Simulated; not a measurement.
## Straining ZrGeS

Theory: DFT PBEsol, scalar-relativistic, plane waves, PAW. (420 eV cutoff, 10×10×6 k-mesh, Gaussian smearing of 0.10 eV, no spin polarisation)

The relaxed crystal:

```xyz
6
Lattice="3.6001 0.0000 0.0000 0.0000 3.6001 0.0000 0.0000 0.0000 7.9958" Properties=species:S:1:pos:R:3 pbc="T T T"
Zr    0.0000    1.8000    2.2112
Zr    1.8000    0.0000    5.7847
Ge    0.0000    0.0000    0.0000
Ge    1.8000    1.8000    0.0000
S     0.0000    1.8000    4.9586
S     1.8000    0.0000    3.0373
```

Deformation: uniaxial strain along a, with the lengths of b and c and the atoms relaxed and the angles held, all within the symmetry that the strain leaves. Energies are extrapolated to zero smearing.

```csv
strain (%),ΔE (meV/atom),a (Å),b (Å),c (Å)
-3.0,10.1,3.492,3.634,8.047
-2.0,4.4,3.528,3.623,8.029
-1.0,1.0,3.564,3.611,8.013
+0.0,0.0,3.600,3.600,7.996
+1.0,1.1,3.636,3.589,7.980
+2.0,4.1,3.672,3.579,7.965
+3.0,9.1,3.708,3.569,7.950
```

Task: What stiffness (1/V) d²E/dε² at zero strain does a cubic fit over all points give?

Result: A cubic fit gives (1/V) d²E/dε² = 198 GPa at zero strain (Young's modulus along this axis, angles held).

Task: How does the free axis b answer a small strain?

Result: Between the innermost points its strain is -0.31 times the applied one.

Wall time of the runs with 6 atoms in the input, where recorded: PBEsol single point, 21 s; PBEsol cell relaxation (6 runs), 1.9 to 2.8 min each. They ran on one thread of Arm Neoverse V2. Each time covers all that its run computed. The hosts were shared with other jobs. The program was a development build.
